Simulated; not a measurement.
Structures of YSi₂Ir₂: which is lowest?

Plane-wave DFT with scalar-relativistic PAW potentials, cutoff 420 eV, Γ-centred meshes chosen by cell and gap, Gaussian smearing with energies taken to zero width. Every cell was relaxed (cell and atoms) in a run of its own, within the symmetry of its start. Functional: PBE.

Relaxed structures (starts from databases or built by putting these elements on another compound's sites):
A. I4/mmm, 5 atoms in the computed cell, a = 4.078 Å, c = 9.987 Å; sites (symmetry × multiplicity) Y 4/mmm × 2, Si 4mm × 4, Ir -4m2 × 4; start: database
B. P4/nmm, 10 atoms in the computed cell, a = 4.133 Å, c = 9.847 Å; sites (symmetry × multiplicity) Y 4mm × 2, Si -4m2 × 2 + 4mm × 2, Ir -4m2 × 2 + 4mm × 2; start: database

**Question.** Rank them by energy. Could pressure change the order?

**Answer.**
| structure | group | E − E(lowest) (meV/atom) | V (Å³/atom) | gap on mesh (eV) |
| --- | --- | --- | --- | --- |
| A | I4/mmm | 0.0 | 16.61 | 0.00 |
| B | P4/nmm | 24.1 | 16.82 | 0.00 |

A is lowest, 24 meV/atom under B. The lowest is also the densest of these, so pressure wouldn't bring one of the others in at first order. Other structures may lie lower than all of these, and vibrations aren't counted.

Spin-orbit coupling is left out, which matters for the bands of heavy elements.

Cost: two timed runs behind this (PBE cell relaxation; inputs of 5 to 10 atoms) took 1.9 min of wall time each, on 1 to 2 threads of Arm Neoverse V1. Launch command of the longer: `dft run input.yaml --threads 2 --pin off --max-ram 5120MiB --backend cpu --events-out ev --progress --plain --runs-dir out`. The hosts were shared with other jobs. The program was a development build.
